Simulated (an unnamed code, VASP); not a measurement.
# Two plane-wave programs on GaP

INCAR

```
SYSTEM = GaP
PREC = Accurate
ENCUT = 600
EDIFF = 1E-6
ISMEAR = -1
SIGMA = 0.05
LREAL = .False.
LASPH = .True.
NELM = 80
ALGO = Normal
ISIF = 3
LWAVE = .False.
LCHARG = .False.
GGA = RP
IVDW = 12
IBRION = 2
NSW = 60
EDIFFG = -0.02
```

KPOINTS

```
regular mesh
0
Gamma
  8 8 4
  0 0 0
```

File POSCAR:

```
GaP
1.0
    3.8417188846      0.0000000000      0.0000000000
   -1.9208594423      3.3270261483      0.0000000000
    0.0000000000      0.0000000000      6.3329327300
Ga P
2 2
Direct
    0.3333333333      0.6666666667      0.0000544900
    0.6666666667      0.3333333333      0.5000544900
    0.3333333333      0.6666666667      0.3739455100
    0.6666666667      0.3333333333      0.8739455100
```

Contents of input.yaml:

```yaml
crystal:
  lattice:
    - [3.8417188846, 0.0, 0.0]
    - [-1.9208594423, 3.3270261483, 0.0]
    - [0.0, 0.0, 6.33293273]
  atoms:
    - { symbol: Ga, position: [0.3333333333, 0.6666666667, 5.449e-05] }
    - { symbol: Ga, position: [0.6666666667, 0.3333333333, 0.50005449] }
    - { symbol: P, position: [0.3333333333, 0.6666666667, 0.37394551] }
    - { symbol: P, position: [0.6666666667, 0.3333333333, 0.87394551] }
hamiltonian:
  xc: rpbe
  pseudopotentials: { kind: paw }
  dispersion: d3bj
kpoints:
  mp_grid: { grid: [8, 8, 4] }
scf:
  occupations: { method: fermi_dirac, width: 0.05 }
output:
  forces: true
  stress: true
  write_density: true
  write_potential: true
  elf: true
  volumetric_format: npy
relax:
  f_tol: 0.01
  max_steps: 40
  cell: { stress_tol: 0.05 }
```

Measurements of this composition are mostly on another form, of space group No. 216.

Alike in both runs: task relaxation of cell and atoms; functional RPBE; dispersion D3(BJ); k mesh 8 × 8 × 4; occupations fermi-dirac, width 0.05 eV; no spin polarisation.

|  | VASP | unnamed code |
| --- | --- | --- |
| version | VASP 6.6.1 | unnamed code |
| potentials or method | VASP PAW PBE potentials, release 64 (Ga_d, P) | unnamed-code PAW |
| plane-wave cutoff (eV) | 600 | 420 |
| valence electrons in the cell | 36 | 36 |

The unnamed code gave:

```
gap on the k mesh at the Fermi level, each at its own relaxed structure (eV) : 1.47
relaxed volume (Å³/atom)                                                     : 18.57
relaxed cell length with the largest relative difference (Å)                 : 6.149
energy change over the relaxation (meV/atom)                                 : -39
```

Question: What did VASP give for the same quantities?

Answer: gap on the k mesh at the Fermi level, each at its own relaxed structure (eV): 1.46; relaxed volume (Å³/atom): 18.52; relaxed cell length with the largest relative difference (Å): 6.141; energy change over the relaxation (meV/atom): -41.

Caveats: the PAW data sets were made with another functional, which shifts forces and pressure a little (VASP); the plane-wave basis is chosen anew once the cell has moved, so the energies of steps on either side of that aren't comparable (unnamed code); the PAW data sets come from PBE, with cores solved anew for the run's functional, which leaves a small shift of forces and pressure (unnamed code). Expect the measured gap to be larger: semilocal functionals such as RPBE lack the derivative discontinuity. A k mesh can miss the band edges.

Cost of the runs:

- unnamed code: 13 s of wall time on 2 threads of an Arm Neoverse V2, started by `dft run input.yaml --threads 2 --pin off --max-ram 5632MiB --backend cpu --events-out ev --progress --plain --runs-dir out`.

Each run was timed once on a shared host, so it is rough. The unnamed code's time covers its whole relaxation, of 6 steps. The unnamed code was a development build.
